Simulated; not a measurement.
Start of a relaxation, 1 MeOH a cell, flat, over a top Mo site (Mo, Im-3m (No. 229), (1 1 0) face):

```xyz
18
Lattice="5.4217 0.0000 0.0000 -1.8072 5.1116 0.0000 0.0000 0.0000 24.2452" Properties=species:S:1:pos:R:3 pbc="T T T"
Mo    0.9036    1.2779    8.0000
Mo    0.0000    3.8337    8.0000
Mo    3.6145    1.2779    8.0000
Mo    2.7108    3.8337    8.0000
Mo    1.8072    2.5558   10.1439
Mo    2.7108    0.0000   10.1439
Mo   -0.9036    2.5558   10.1439
Mo    0.0000    0.0000   10.1439
Mo    2.7108    3.8337   12.2876
Mo    3.6145    1.2779   12.2876
Mo    0.0000    3.8337   12.2876
Mo    0.9036    1.2779   12.2876
C     0.2704    1.3688   15.7868
O    -0.7186    0.3801   15.7868
H     0.9036    1.2779   16.6960
H    -0.2130    2.3673   15.7868
H     0.9036    1.2779   14.8776
H    -0.2375   -0.4879   15.7868
```

These are results of DFT PBE+D3(BJ), scalar-relativistic, plane waves, PAW, not measurements. Cutoff 420 eV; k points 4×4×1 on the computed 18-atom cell (Γ-centred); Gaussian smearing, width 0.10 eV; no spin polarisation. The cell repeats along c with a dipole correction in the vacuum.

Atoms 1, 2, 3, 4 (counted from 1) are held. The cell is fixed. Force threshold 0.04 eV/Å.

```tsv
step	E − E_final (eV)	largest force (eV/Å)
1	0.524	1.296
2	0.467	0.477
3	0.445	0.212
4	0.416	0.183
5	0.387	0.297
6	0.347	0.320
7	0.298	0.284
8	0.234	0.260
9	0.171	0.260
10	0.120	0.244
11	0.088	0.220
12	0.047	0.201
13	0.026	0.213
14	0.010	0.137
15	0.002	0.045
16	0.001	0.052
17	0.000	0.032
```

**Question.** What is the final structure?

**Answer.**
```
CELL_PARAMETERS angstrom
5.42169 0.00000 0.00000
-1.80723 5.11162 0.00000
0.00000 0.00000 24.24520
ATOMIC_POSITIONS crystal
Mo 0.25000 0.25000 0.32996
Mo 0.25000 0.75000 0.32996
Mo 0.75000 0.25000 0.32996
Mo 0.75000 0.75000 0.32996
Mo 0.50130 0.49776 0.41850
Mo 0.49986 0.00009 0.41838
Mo 0.00115 0.50088 0.41786
Mo 0.99774 0.00141 0.41856
Mo 0.74946 0.74709 0.50567
Mo 0.75066 0.25320 0.51116
Mo 0.25090 0.75073 0.50661
Mo 0.24887 0.25000 0.50587
C 0.95916 0.25971 0.63973
O 0.72711 0.20760 0.60631
H 0.90314 0.20148 0.68263
H 0.06270 0.47061 0.63703
H 0.08698 0.15540 0.62343
H 0.63620 0.01698 0.60310
```

The end is the local minimum or symmetric point that this start leads to. The slab is only 4.4 Å thick, so the energy isn't converged with thickness.

Spin polarisation was left out, and a magnetic state may lie lower.

Cost: 1 run of about 29 core-minutes, on Intel Xeon Platinum 8259CL (Skylake/Cascade Lake) (shared hosts).